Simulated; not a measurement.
## Elastic constants of MnHg: input and output

Computed with DFT PBE, scalar-relativistic, plane waves, PAW.

It can be run as:
```bash
dft run input.yaml --threads 1 --pin off --backend cpu --events-out ev --progress --plain --runs-dir out  # memory cap (--max-ram) not shown
```

Input (bare energies are in eV):
```yaml
crystal:
  lattice:
    - [3.3211761353, 0.0, 0.0]
    - [0.0, 3.3211761353, 0.0]
    - [0.0, 0.0, 3.3211761353]
  atoms:
    - { symbol: Mn, position: [0.5, 0.5, 0.5], spin: 4.27 }
    - { symbol: Hg, position: [0.0, 0.0, 0.0] }
basis:
  ecutwfc: 420
kpoints:
  mp_grid: { grid: [12, 12, 12] }
hamiltonian:
  xc: pbe
scf:
  occupations: { method: gaussian, width: 0.2 }
output:
  forces: true
  stress: true
  eigenvalues: true
  populations: true
magnetization:
  spin_polarized: true
elastic:
  mode: relaxed_ion
  amplitude: 0.005
```

From the output:
```
--- Elastic constants: 2 strain directions × 4 members + reference (group order 48) ---
  dense FFT box of the reference and of every strained cell: 24×24×24
  strains applied: 11, 23; error gains: componentwise 1.00 (the most a stress slope's error grows in a printed constant), spectral 1.73 (1 for all six strains in a standard setting)
  C = ∂σ_k/∂η_j (tension-positive GPa; Voigt order 11 22 33 23 13 12):
        84.670     67.459     67.459     -0.000     -0.000     -0.000
        67.459     84.670     67.459     -0.000     -0.000     -0.000
        67.459     67.459     84.670     -0.000     -0.000     -0.000
         0.000     -0.000     -0.000     43.791     -0.000      0.000
         0.000      0.000     -0.000     -0.000     43.791     -0.000
         0.000     -0.000      0.000      0.000      0.000     43.791
  reference stress σ⁰ (GPa):      0.000      0.000      0.000     -0.000     -0.000      0.000
  C* (energy form; C + prestress term) asymmetry max|C*_kj − C*_jk| = 4.263e-14 GPa — a small one proves nothing (zero by symmetry where the batch's group is 432, −43m or m−3m); a large one is finite-difference/SCF noise where every solve ...
  moduli (Voigt/Reuss/Hill, GPa): K = 73.20/73.20/73.20   G = 29.72/16.62/23.17   E = 62.87   ν = 0.357
  mechanically stable: yes (min eigenvalue of sym C = 17.21 GPa)
  strain η (Voigt 11):  stress-route row diagonal C_11 = 84.67 GPa, energy-path curvature d²(F+E_count+ΔE)/dδ²/Ω₀ = 84.63 GPa
    cells at ±δ against ±2δ: C11 84.46 and 83.83 GPa, apart by 0.75 % of the column's largest entry
         δ    σ_11 (GPa) F (eV) n_scf n_hpsi n_pw
    -1.000e-2      -0.8456      -17711.6112775      12  201095    739   relax 0 steps, max|allowed force component| 1.83e-29 eV/Å
    -5.000e-3      -0.4238      -17711.6120043       8  192101    739   relax 0 steps, max|allowed force component| 2.60e-29 eV/Å
     5.000e-3       0.4208      -17711.6120086       7  166003    739   relax 0 steps, max|allowed force component| 2.52e-29 eV/Å
     1.000e-2       0.8309      -17711.6112927      12  204497    739   relax 0 steps, max|allowed force component| 1.83e-29 eV/Å
  strain η (Voigt 23):  stress-route row diagonal C_44 = 43.79 GPa, energy-path curvature d²(F+E_count+ΔE)/dδ²/Ω₀ = 43.78 GPa
    cells at ±δ against ±2δ: C44 43.80 and 43.81 GPa, apart by 0.04 % of the column's largest entry
         δ    σ_23 (GPa) F (eV) n_scf n_hpsi n_pw
    -1.000e-2      -0.4381      -17711.6117481      10  313590    739   relax 0 steps, max|allowed force component| 1.22e-29 eV/Å
    -5.000e-3      -0.2190      -17711.6121228       6  247301    739   relax 0 steps, max|allowed force component| 2.29e-29 eV/Å
     5.000e-3       0.2190      -17711.6121228       6  241897    739   relax 0 steps, max|allowed force component| 2.16e-28 eV/Å
     1.000e-2       0.4381      -17711.6117481      11  289965    739   relax 0 steps, max|allowed force component| 2.52e-29 eV/Å
--- Löwdin populations: 2 sites ---
  site symbol q [e]    m [muB]
     0     Mn     14.8331     4.0327
     1     Hg     19.3590     0.0115
  spilling = 0.023083 (of n_electrons = 35.000000)
```

In a metal, frequencies and elastic constants depend on the k mesh and the smearing, soft modes and shear constants most. Spin–orbit coupling is left out, which matters for heavy elements.

The least eigenvalue is 17.2 GPa; in a metal on this mesh the verdict on stability isn't firm within about 20 GPa or a tenth of the bulk modulus.

The PBE elastic-constant run behind this (2 atoms in its input) took 3.1 min of wall time on one thread (processor not recorded). The program was a development build.
